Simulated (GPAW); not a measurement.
# CdS (Greenockite) (P6_3mc) in GPAW: settings compared, part 2 of 3

GPAW 26.7.0.

## 4. Single point, PBE

run.py reads:

```python
from ase import Atoms
from ase.dft.bandgap import bandgap
from ase.io import write
from ase.units import GPa
from gpaw import GPAW, PW

atoms = Atoms(['Cd', 'Cd', 'S', 'S'],
              cell=[[4.15, 0.0, 0.0],
                    [-2.075, 3.5940054257, 0.0],
                    [0.0, 0.0, 6.737]],
              scaled_positions=[[0.6666666667, 0.3333333333, 0.5],
                                [0.3333333333, 0.6666666667, 0.0],
                                [0.6666666667, 0.3333333333, 0.875],
                                [0.3333333333, 0.6666666667, 0.375]],
              pbc=True)

calc = GPAW(mode=PW(450),
            xc='PBE',
            kpts={'size': (6, 6, 3), 'gamma': True},
            occupations={'name': 'fermi-dirac', 'width': 0.05},
            nbands=31,
            maxiter=120,
            txt='gpaw.txt')
atoms.calc = calc
energy = atoms.get_potential_energy()
forces = atoms.get_forces()
stress = atoms.get_stress()
calc.write('gs.gpw')
write('result.traj', atoms)
print(f'Energy: {energy:.6f} eV')
print('Forces (eV/A):')
print(forces.round(4))
print('Stress (GPa):', (stress / GPa).round(3))
print('Fermi level:', round(calc.get_fermi_level(), 4), 'eV')
print(f'Gap: {bandgap(calc)[0]:.4f} eV, direct: {bandgap(calc, direct=True)[0]:.4f} eV')
```

Potentials or basis: GPAW PAW data sets (gpaw-data 1.2.1), pw.

Started as:

```
$ OMP_NUM_THREADS=1 python run.py
```

gpaw.txt:

```text
__  _  _
 | _ |_)|_||  |
 |__||  | ||/\| - 26.7.0

Input parameters:
  mode=PW(ecut=450.00000000000006),
  kpts=MonkhorstPack(size=(6, 6, 3), gamma=True),
  maxiter=120,
  nbands=31,
  occupations=Occupations(name='fermi-dirac', width=0.05),
  xc=XC(name='PBE')

Diagonalizing LCAO Hamiltonian
Converting LCAO to pw mode

            S

            Cd
        S

        Cd

Atoms  # Å, Bohr magnetons
|   | symbol |         x |        y |        z |    initial magnetic moments |
|---|--------|-----------|----------|----------|-----------------------------|
| 0 |     Cd |  2.075000 | 1.198002 | 3.368500 | ( 0.0000,  0.0000,  0.0000) |
| 1 |     Cd | -0.000000 | 2.396004 | 0.000000 | ( 0.0000,  0.0000,  0.0000) |
| 2 |      S |  2.075000 | 1.198002 | 5.894875 | ( 0.0000,  0.0000,  0.0000) |
| 3 |      S | -0.000000 | 2.396004 | 2.526375 | ( 0.0000,  0.0000,  0.0000) |

Unit cell  # Å
| periodic |         x |        y |        z |  lengths |     angles |
|----------|-----------|----------|----------|----------|------------|
|      yes |  4.150000 | 0.000000 | 0.000000 | 4.150000 |  90.000000 |
|      yes | -2.075000 | 3.594005 | 0.000000 | 4.150000 |  90.000000 |
|      yes |  0.000000 | 0.000000 | 6.737000 | 6.737000 | 120.000000 |

Number of symmetries: 6
Symmetry operations  # r_c * U_cc + t_c -> r_c
|   | kind |            matrix            |
|---|------|------------------------------|
| 0 |  σ   |  1, 1, 0,  0,-1, 0,  0, 0, 1 |
| 1 |  E   |  1, 0, 0,  0, 1, 0,  0, 0, 1 |
| 2 |  C3  |  0, 1, 0, -1,-1, 0,  0, 0, 1 |
| 3 |  σ   |  0,-1, 0, -1, 0, 0,  0, 0, 1 |
[... 132 lines left out ...]
maximum number of iterations: 120

SCF iterations
|iter     | |      energy | eigst |  dens |
|---------|-|-------------|-------|-------|
|iter:   1| |  -13.623238 | -0.50 |       |
|iter:   2| |  -13.395651 | -2.18 | -1.12 |
|iter:   3| |  -12.601959 | -1.38 | -1.16 |
|iter:   4| |  -12.598163 | -3.30 | -1.73 |
|iter:   5| |  -12.597370c| -3.69 | -2.16 |
|iter:   6| |  -12.597448c| -5.06 | -2.94 |
|iter:   7| |  -12.597460c| -6.30 | -3.50 |
|iter:   8| |  -12.597459c| -7.33 | -4.38c|
|iter:   9| |  -12.597459c| -7.69c| -4.73c|

Converged in 9 steps
Energy contributions relative to reference atoms: (reference = -326061.476468)

Energy contributions:
  Kinetic:          37.224389
  Coulomb:         -33.673635
  Zero:              0.281091
  External:          0.000000
  Xc:              -16.429304
  Entropy:          -0.000000
  Spinorbit:         0.000000
  ----------------------------
  Free energy:     -12.597460
  Extrapolated:    -12.597459

dipole moment: (-0.000005, -0.000019, -18.973912)  # |e|*Ang

Fermi level: 4.079
Eigenvalues  # (at kpt = [0.000, 0.000, 0.000])
| band index |      eig [eV] | occ [0-2] |
|------------|---------------|-----------|
|          0 |        -8.846 |     2.000 |
|        ... |               |           |
|         10 |        -3.653 |     2.000 |
|         11 |        -3.319 |     2.000 |
|         12 |        -0.882 |     2.000 |
|         13 |         2.701 |     2.000 |
|         14 |         2.701 |     2.000 |
|         15 |         3.422 |     2.000 |
[... 8 lines left out ...]
|         24 |        10.995 |     0.000 |
|         25 |        11.131 |     0.000 |
|        ... |               |           |
|         30 |        15.012 |     0.000 |

Gap: 1.178 eV
Transition (v -> c):
  (s=0, k=0, n=17, [0.00, 0.00, 0.00]) -> (s=0, k=0, n=18, [0.00, 0.00, 0.00])
No difference between direct/indirect transitions

Forces  # eV/Ang
|        x |       y |        z |
|----------|---------|----------|
| -0.00000 | 0.00000 | -0.06687 |  # Cd   0
|  0.00000 | 0.00000 | -0.06727 |  # Cd   1
| -0.00000 | 0.00000 |  0.06678 |  # S    2
|  0.00000 | 0.00000 |  0.06698 |  # S    3

Stress tensor  # eV/Ang^3
|         x |         y |         z |
|-----------|-----------|-----------|
| -0.004946 |  0.000000 |  0.000000 |
|  0.000000 | -0.004946 |  0.000000 |
|  0.000000 |  0.000000 | -0.008928 |

# Writing to gs.gpw (mode='')
```

stdout:

```text
Energy: -12.597459 eV
Forces (eV/A):
[[-0.      0.     -0.0669]
 [ 0.      0.     -0.0673]
 [-0.      0.      0.0668]
 [ 0.      0.      0.067 ]]
Stress (GPa): [-0.793 -0.793 -1.43   0.     0.     0.   ]
Fermi level: 4.0787 eV
Gap: 1.1775 eV, direct: 1.1775 eV
```

Wall time 21 s (1 thread of Arm Neoverse V2, shared host); peak memory 0.17 GiB.

What came out:

```
Free energy            : -12.5975 eV
Pressure               : 1.0 GPa
Largest force          : 0.067 eV/Å
Band gap on the k mesh : 1.18 eV, direct
```

Forces in eV/Å, atoms in the order of the input:
```
Cd   0.000  0.000 -0.067
Cd   0.000  0.000 -0.067
S    0.000  0.000  0.067
S    0.000  0.000  0.067
```

Stress tensor (GPa, compression positive):
```
0.79 0.00 0.00
0.00 0.79 0.00
0.00 0.00 1.43
```

Caveat: the cutoff is short for stress and forces, so pressures can be off by a GPa or more.

## 5. Relaxation of cell and atoms, PBEsol+D3(BJ)

run.py reads:

```python
from ase.calculators.mixing import SumCalculator
from ase.filters import FrechetCellFilter
from ase.io import read, write
from ase.optimize import BFGS
from dftd3.ase import DFTD3
from gpaw import GPAW, PW, setup_paths

setup_paths.insert(0, '.')

atoms = read('CdS.cif')

calc = GPAW(mode=PW(600),
            xc='PBEsol',
            kpts={'size': (5, 5, 3), 'gamma': True},
            occupations={'name': 'fermi-dirac', 'width': 0.05},
            nbands=31,
            convergence={'density': 1e-05, 'energy': 1e-05},
            maxiter=150,
            txt='gpaw.txt')
atoms.calc = SumCalculator([calc, DFTD3(method='pbesol', damping='d3bj')])
opt = BFGS(FrechetCellFilter(atoms), trajectory='relax.traj', logfile='-')
done = opt.run(fmax=0.02, steps=40)
calc.write('gs.gpw')
write('result.traj', atoms)
print('Converged:', done)
print('Cell:', atoms.cell.cellpar().round(4))
print('Volume:', round(atoms.get_volume(), 4))
print(atoms.get_scaled_positions().round(5))
```

CdS.cif reads:

```cif
data_CdS
_cell_length_a 4.15000000
_cell_length_b 4.15000000
_cell_length_c 6.73700000
_cell_angle_alpha 90.00000000
_cell_angle_beta 90.00000000
_cell_angle_gamma 120.00000000
_space_group_name_H-M_alt 'P6_3mc'
_space_group_name_Hall 'P 6c -2c'
_space_group_IT_number 186
loop_
_space_group_symop_operation_xyz
'x,y,z'
'x-y,x,z+1/2'
'-y,x-y,z'
'-x,-y,z+1/2'
'-x+y,-x,z'
'y,-x+y,z+1/2'
'y,x,z+1/2'
'x,x-y,z'
'x-y,-y,z+1/2'
'-y,-x,z'
'-x,-x+y,z+1/2'
'-x+y,y,z'
loop_
_atom_site_label
_atom_site_type_symbol
_atom_site_symmetry_multiplicity
_atom_site_Wyckoff_symbol
_atom_site_fract_x
_atom_site_fract_y
_atom_site_fract_z
_atom_site_occupancy
Cd1 Cd 2 b 0.6666666667 0.3333333333 0.5000000000 1
S1 S 2 b 0.6666666667 0.3333333333 0.8750000000 1
```

Potentials or basis: PAW data sets generated in the run's folder for this functional, pw.

Started as:

```
$ gpaw-setup -f PBEsol Cd S
$ OMP_NUM_THREADS=1 python run.py
```

gpaw.txt:

```text
__  _  _
 | _ |_)|_||  |
 |__||  | ||/\| - 26.7.0

Input parameters:
  mode=PW(ecut=600.0),
  convergence={'density': 1e-05, 'energy': 1e-05},
  kpts=MonkhorstPack(size=(5, 5, 3), gamma=True),
  maxiter=150,
  nbands=31,
  occupations=Occupations(name='fermi-dirac', width=0.05),
  xc=XC(name='PBEsol')

Diagonalizing LCAO Hamiltonian
Converting LCAO to pw mode

            S

            Cd
        S

        Cd

Atoms  # Å, Bohr magnetons
|   | symbol |        x |        y |        z |    initial magnetic moments |
|---|--------|----------|----------|----------|-----------------------------|
| 0 |     Cd | 2.075000 | 1.198002 | 3.368500 | ( 0.0000,  0.0000,  0.0000) |
| 1 |     Cd | 0.000000 | 2.396004 | 0.000000 | ( 0.0000,  0.0000,  0.0000) |
| 2 |      S | 2.075000 | 1.198002 | 5.894875 | ( 0.0000,  0.0000,  0.0000) |
| 3 |      S | 0.000000 | 2.396004 | 2.526375 | ( 0.0000,  0.0000,  0.0000) |

Unit cell  # Å
| periodic |         x |        y |        z |  lengths |     angles |
|----------|-----------|----------|----------|----------|------------|
|      yes |  4.150000 | 0.000000 | 0.000000 | 4.150000 |  90.000000 |
|      yes | -2.075000 | 3.594005 | 0.000000 | 4.150000 |  90.000000 |
|      yes |  0.000000 | 0.000000 | 6.737000 | 6.737000 | 120.000000 |

Number of symmetries: 6
Symmetry operations  # r_c * U_cc + t_c -> r_c
|   | kind |            matrix            |
|---|------|------------------------------|
| 0 |  σ   |  1, 1, 0,  0,-1, 0,  0, 0, 1 |
| 1 |  E   |  1, 0, 0,  0, 1, 0,  0, 0, 1 |
| 2 |  C3  |  0, 1, 0, -1,-1, 0,  0, 0, 1 |
| 3 |  σ   |  0,-1, 0, -1, 0, 0,  0, 0, 1 |
| 4 |  σ   | -1, 0, 0,  1, 1, 0,  0, 0, 1 |
| 5 |  C3  | -1,-1, 0,  1, 0, 0,  0, 0, 1 |

BZ-sampling:
  Number of BZ points: 75
  Number of IBZ points: 12

  Monkhorst-Pack size: [5, 5, 3]
  Monkhorst-Pack shift: [0, 0, 0]

K-points  # in reciprocal-cell coordinates
|     |                                coordinates |     weight |
|-----|--------------------------------------------|------------|
|   0 | (  0.00000000,   0.00000000,   0.00000000) | 0.01333333 |
|   1 | (  0.00000000,   0.00000000,   0.33333333) | 0.02666667 |
|   2 | (  0.20000000,   0.00000000,  -0.33333333) | 0.08000000 |
|   3 | (  0.20000000,   0.00000000,   0.00000000) | 0.08000000 |
|   4 | (  0.20000000,   0.00000000,   0.33333333) | 0.08000000 |
|   5 | (  0.40000000,  -0.20000000,   0.00000000) | 0.08000000 |
|   6 | (  0.40000000,  -0.20000000,   0.33333333) | 0.16000000 |
|   7 | (  0.40000000,   0.00000000,  -0.33333333) | 0.08000000 |
|   8 | (  0.40000000,   0.00000000,   0.00000000) | 0.08000000 |
|   9 | (  0.40000000,   0.00000000,   0.33333333) | 0.08000000 |
| ... |                                            |            |
|  11 | (  0.40000000,   0.40000000,   0.33333333) | 0.16000000 |
[... 380 lines left out ...]
Fermi level: 3.961
Eigenvalues  # (at kpt = [0.000, 0.000, 0.000])
| band index |      eig [eV] | occ [0-2] |
|------------|---------------|-----------|
|          0 |        -8.940 |     2.000 |
|        ... |               |           |
|         10 |        -3.714 |     2.000 |
|         11 |        -3.375 |     2.000 |
|         12 |        -1.032 |     2.000 |
|         13 |         2.633 |     2.000 |
|         14 |         2.633 |     2.000 |
|         15 |         3.368 |     2.000 |
[... 8 lines left out ...]
|         24 |        10.848 |     0.000 |
|         25 |        10.948 |     0.000 |
|        ... |               |           |
|         30 |        14.826 |     0.000 |

Gap: 1.046 eV
Transition (v -> c):
  (s=0, k=0, n=17, [0.00, 0.00, 0.00]) -> (s=0, k=0, n=18, [0.00, 0.00, 0.00])
No difference between direct/indirect transitions

Stress tensor  # eV/Ang^3
|         x |         y |        z |
|-----------|-----------|----------|
|  0.006476 | -0.000000 | 0.000000 |
| -0.000000 |  0.006476 | 0.000000 |
|  0.000000 |  0.000000 | 0.003692 |

Forces  # eV/Ang
|        x |       y |        z |
|----------|---------|----------|
|  0.00000 | 0.00000 | -0.05208 |  # Cd   0
| -0.00000 | 0.00000 | -0.05158 |  # Cd   1
|  0.00000 | 0.00000 |  0.05217 |  # S    2
| -0.00000 | 0.00000 |  0.05159 |  # S    3

Interpolating wave functions to new cell

            S

            Cd
        S

        Cd

Atoms  # Å, Bohr magnetons
|   | symbol |        x |        y |         z |    initial magnetic moments |
|---|--------|----------|----------|-----------|-----------------------------|
| 0 |     Cd | 2.038345 | 1.176839 |  3.310646 | ( 0.0000,  0.0000,  0.0000) |
| 1 |     Cd | 0.000000 | 2.353678 | -0.008295 | ( 0.0000,  0.0000,  0.0000) |
| 2 |      S | 2.038345 | 1.176839 |  5.816676 | ( 0.0000,  0.0000,  0.0000) |
| 3 |      S | 0.000000 | 2.353678 |  2.497563 | ( 0.0000,  0.0000,  0.0000) |

Unit cell  # Å
| periodic |         x |         y |         z |  lengths |     angles |
|----------|-----------|-----------|-----------|----------|------------|
|      yes |  4.076690 |  0.000000 | -0.000000 | 4.076690 |  90.000000 |
|      yes | -2.038345 |  3.530517 | -0.000000 | 4.076690 |  90.000000 |
|      yes | -0.000000 | -0.000000 |  6.638043 | 6.638043 | 120.000000 |
[... 919 lines left out ...]
Gap: 1.138 eV
Transition (v -> c):
  (s=0, k=0, n=17, [0.00, 0.00, 0.00]) -> (s=0, k=0, n=18, [0.00, 0.00, 0.00])
No difference between direct/indirect transitions

Stress tensor  # eV/Ang^3
|         x |         y |         z |
|-----------|-----------|-----------|
| -0.011646 |  0.000000 | -0.000000 |
|  0.000000 | -0.011646 | -0.000000 |
| -0.000000 | -0.000000 | -0.011690 |

Forces  # eV/Ang
|        x |       y |        z |
|----------|---------|----------|
|  0.00000 | 0.00000 |  0.00124 |  # Cd   0
| -0.00000 | 0.00000 |  0.00084 |  # Cd   1
|  0.00000 | 0.00000 | -0.00090 |  # S    2
| -0.00000 | 0.00000 | -0.00024 |  # S    3

# Writing to gs.gpw (mode='')
```

stdout:

```text
Step          Energy          fmax
BFGS:    0      -15.100831        0.481550
BFGS:    1      -15.109333        0.434535
BFGS:    2      -15.144443        0.048079
BFGS:    3      -15.144819        0.036414
BFGS:    4      -15.144920        0.029510
BFGS:    5      -15.145011        0.004810
Converged: True
Cell: [  4.0816   4.0816   6.6386  90.      90.     120.    ]
Volume: 95.7794
[[0.66667 0.33333 0.49926]
 [0.33333 0.66667 0.99926]
 [0.66667 0.33333 0.87573]
 [0.33333 0.66667 0.37574]]
```

Wall time 3.4 min (1 thread of Arm Neoverse N1, shared host); peak memory 0.24 GiB.

What came out:

* Free energy: -15.1450 eV
* Relaxed volume: 23.94 Å³/atom
* Relaxed cell: a = 4.082 Å, b = 4.082 Å, c = 6.639 Å, α = 90.00°, β = 90.00°, γ = 120.00°
* Space group after relaxing (to 0.05 Å): P6_3mc (No. 186)
* Energy gained by relaxing: 11.0 meV/atom
* Ionic steps: 6
* Pressure after relaxing: 0.0 GPa
* Band gap on the k mesh: 1.14 eV, direct
* Dispersion energy per atom: -0.281 eV

The path:
```
step  energy change (eV)  largest force (eV/Å)  pressure (GPa)  volume (Å³)
   1              0.0000                0.0614           -2.89       100.48
   2             -0.0085                0.0516           -2.63       100.00
   3             -0.0436                0.0488            0.15        95.54
   4             -0.0440                0.0332           -0.06        95.84
   5             -0.0441                0.0241           -0.07        95.85
   6             -0.0442                0.0013           -0.02        95.78
```

Final structure:
```cif
data_structure
_symmetry_space_group_name_H-M 'P 1'
_symmetry_Int_Tables_number 1
_cell_length_a 4.0816
_cell_length_b 4.0816
_cell_length_c 6.6386
_cell_angle_alpha 90.000
_cell_angle_beta 90.000
_cell_angle_gamma 120.000
_cell_volume 95.78
loop_
_atom_site_label
_atom_site_type_symbol
_atom_site_fract_x
_atom_site_fract_y
_atom_site_fract_z
_atom_site_occupancy
Cd1 Cd 0.66667 0.33333 0.49926 1
Cd2 Cd 0.33333 0.66667 0.99926 1
S1 S 0.66667 0.33333 0.87573 1
S2 S 0.33333 0.66667 0.37574 1
```

Caveat: the real-space grid changes only in steps as the cell moves. As with any semilocal functional, this PBEsol gap is likely too small.

(Continued in part 3 of 3.)
